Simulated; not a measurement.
# TiSi under changes of volume

One of the cells (14.684 Å³/atom); the others are scaled copies at fixed shape and fractional positions:

```
Ti Si
1.0
     3.79895    0.00000    0.00000
     0.00000    1.80670    2.13948
     0.00000   -1.80670    2.13948
Ti Si
1 1
Direct
  0.00000 0.04484 0.04484
  0.50000 0.55666 0.55666
```

The cell comes from a database or a generator and needn't be the stable form of this composition.

- Program: an electronic-structure code
- Functional: PBE
- Potentials or basis: built-in PAW
- Cutoff: 420 eV (not typed: the program's choice for these potentials)
- k mesh: 7 × 10 × 10
- Occupations: fermi-dirac, width 0.05 eV
- Spin: no spin polarisation

```tsv
volume (Å³/atom)	energy over the lowest point (meV/atom)	pressure (GPa)	largest force (eV/Å)
13.803	24.27	9.4	0.064
14.097	10.25	5.9	0.058
14.391	2.35	2.7	0.051
14.684	0.00	-0.1	0.045
14.978	2.68	-2.7	0.038
15.272	9.89	-5.1	0.032
15.566	?	?	?
```

Q: What does the run at 15.566 Å³/atom give?

A: Energy over the lowest point 21.19 meV/atom; pressure -7.2 GPa; largest force 0.026 eV/Å.

Worked out: A Birch-Murnaghan fit of order 3 (a polynomial in V^(-2/3)) to the other rows has its minimum at 14.67 Å³/atom with B0 = V·E''(V) = 137 GPa and B' = 3.9 at fixed shape and positions, which overstates the stiffness. It gives 21.24 meV/atom at 15.566 Å³/atom, against the run's 21.19, and -dE/dV = -7.2 GPa, against -7.2.

Energies are extrapolated to zero smearing.

Cost: 7 timed runs behind this (PBE single point; inputs of 2 atoms) took 1.7 to 1.8 s of wall time each (median 1.8 s), on 2 threads of Arm Neoverse V2. Launch command: `dft run input.yaml --threads 2 --pin off --max-ram 5120MiB --backend cpu --events-out ev --progress --plain --runs-dir out`. The hosts were shared, and the program was a development build.
